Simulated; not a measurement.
Here is a calculation.

The input input.yaml:

```yaml
crystal:
  lattice:
    - [3.1840155185, 0.0636803104, 0.0]
    - [-1.5368589927, 2.7255981698, 0.0]
    - [0.0, 0.0, 28.3873198]
  atoms:
    - { symbol: Mo, position: [0.3333333333, 0.6666666667, 0.22816477] }
    - { symbol: Mo, position: [0.3333333333, 0.6666666667, 0.77183523] }
    - { symbol: Mo, position: [0.6666666667, 0.3333333333, 0.0] }
    - { symbol: S, position: [0.6666666667, 0.3333333333, 0.17349309] }
    - { symbol: S, position: [0.6666666667, 0.3333333333, 0.71718751] }
    - { symbol: S, position: [0.3333333333, 0.6666666667, 0.94533412] }
    - { symbol: S, position: [0.6666666667, 0.3333333333, 0.28281249] }
    - { symbol: S, position: [0.6666666667, 0.3333333333, 0.82650691] }
    - { symbol: S, position: [0.3333333333, 0.6666666667, 0.05466588] }
hamiltonian:
  xc: pbe
  pseudopotentials: { kind: paw }
kpoints:
  mp_grid: { grid: [7, 7, 1] }
scf:
  occupations: { method: fermi_dirac, width: 0.05 }
output:
  forces: true
  stress: true
  eigenvalues: true
  write_density: true
  write_potential: true
  elf: true
  volumetric_format: npy
relax:
  f_tol: 0.01
  max_steps: 40
```

Potentials or basis: built-in PAW.

Launch:

```sh
$ dft run input.yaml --threads 4 --pin off --max-ram 11264MiB --backend cpu --events-out ev --progress --plain --runs-dir out
```

Q: Predict the energy gained by relaxing.

A: 4.5 meV/atom.

Q: Estimate the band gap on the k mesh.

A: 1.68 eV, indirect (least direct gap 1.99 eV).

Stress tensor (GPa, compression positive):
```
 0.13 -2.09  0.00
-2.09  0.29  0.00
 0.00  0.00  0.00
```

Caveat: odd divisions of the mesh miss points on the zone boundary, where band edges often lie, so the gap on the mesh can be too wide; the thresholds are loose for stress.

Run time: the PBE relaxation behind this (9 atoms in its input) took 30 s of wall time on 4 threads of AMD EPYC 9R45 (Zen 5), with a peak memory of 0.78 GiB. The host was shared, and the program was a development build.
